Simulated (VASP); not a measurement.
The system is InTe.

```xyz
2
Lattice="0.0000 3.0800 3.0800 3.0800 0.0000 3.0800 3.0800 3.0800 0.0000" Properties=species:S:1:pos:R:3 pbc="T T T"
Te    3.0800    3.0800    3.0800
In    0.0000    0.0000    0.0000
```

| Item | Value |
| --- | --- |
| Program | VASP 6.6.1 |
| Task | relaxation of cell and atoms |
| Functional | BLYP |
| Dispersion | D3(BJ) |
| Potentials or basis | VASP PAW PBE potentials, release 64 (Te, In_d) |
| Cutoff | 600 eV |
| k mesh | 8 × 8 × 8 |
| Occupations | fermi-dirac, width 0.05 eV |
| Spin | no spin polarisation |

At the start: pressure 1.7 GPa; volume 29.22 Å³/atom.

Question: How do energy, volume and symmetry change on relaxing?

Answer: Over 3 steps the energy falls by 5.7 meV/atom and the volume is 30.31 Å³/atom (+3.7 %); space group Fm-3m (No. 225, to 0.05 Å).

The path:
```tsv
step	energy change (eV)	largest force (eV/Å)	pressure (GPa)	volume (Å³)
1	0.0000	0.0000	1.74	58.44
2	-0.0108	0.0000	-0.37	61.16
3	-0.0115	0.0000	-0.08	60.62
```

Final structure:
```
CELL_PARAMETERS angstrom
0.00000 3.11790 3.11790
3.11790 0.00000 3.11790
3.11790 3.11790 0.00000
ATOMIC_POSITIONS crystal
Te 0.50000 0.50000 0.50000
In 0.00000 0.00000 0.00000
```

Caveat: the PAW data sets were made with another functional, which shifts forces and pressure a little; pairwise dispersion overbinds metals, which lowers pressure and volume.

Run time: the BLYP+D3(BJ) cell relaxation behind this (2 atoms in its input) needed 98 s (wall time) on one MPI rank of Intel Xeon Platinum 8488C (Sapphire Rapids). The command was `mpirun -np 1 vasp_std > vasp.out`. The host was shared with other jobs, which can slow a run.
